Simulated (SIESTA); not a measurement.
Runs of SIESTA 5.4.2 on CrPd2O2. The cell holds a slab with vacuum, 5 atoms: a = 2.944 Å, b = 2.944 Å, c = 21.019 Å, α = 90.00°, β = 90.00°, γ = 120.00°. 

```tsv
potentials or basis	gap on the mesh (eV)	moment (μB)	largest force (eV/Å)	work function (eV)
SG15 1.2 (PBE files) or PseudoDojo by element, DZP (energy shift 0.003 Ry; two zetas on semicore shells)	none	(c)	1.08	3.02
PseudoDojo 0.4 stringent (PBE files), DZP (energy shift 0.003 Ry; two zetas on semicore shells)	none	1.45	0.96	(b)
PseudoDojo 0.5 standard (PBE files), DZP (energy shift 0.003 Ry; two zetas on semicore shells)	none	1.45	0.96	4.64
unnamed code (PBE files), DZP (energy shift 0.003 Ry; two zetas on semicore shells)	none	1.45	(a)	4.66
SPMS 1.0 (PBE files) or PseudoDojo by element, DZP (energy shift 0.003 Ry; two zetas on semicore shells)	none	1.51	1.01	4.19
PseudoDojo 0.4 standard (PBE files), DZP (energy shift 0.003 Ry; two zetas on semicore shells)	none	1.45	0.96	4.64
```

Alike in all rows: task single point; level PBE; spin collinear, ferromagnetic start; cell as given; k mesh 10 × 10 × 1; smearing fermi-dirac 0.05 eV; grid cutoff 800 Ry; energy shift 0.003 Ry.

Task: Fill in the values left out.

Result: (a) 1.00; (b) 4.65; (c) 1.48.

Caveats: the basis of atomic orbitals isn't converged, which shifts pressures, moduli and gaps; semilocal functionals often make such compounds metallic where correlation or magnetic order opens a gap, which also shifts bond lengths; only a ferromagnetic start was run, and an antiferromagnetic order may lie lower in energy.

A k mesh can miss the band edges, and the runs leave out spin-orbit coupling on Pd.

A gap of «none» marks a metal or a gap under the smearing width.

Run times: 6 timed runs behind this (PBE single point; inputs of 5 atoms) took 2.4 to 5.7 min of wall time each (median 5.3 min), on one thread of Arm Neoverse V1. Launch command of the longest: `siesta CrPd2O2.fdf > CrPd2O2.out 2>&1`. The hosts were shared, so the times are rough.
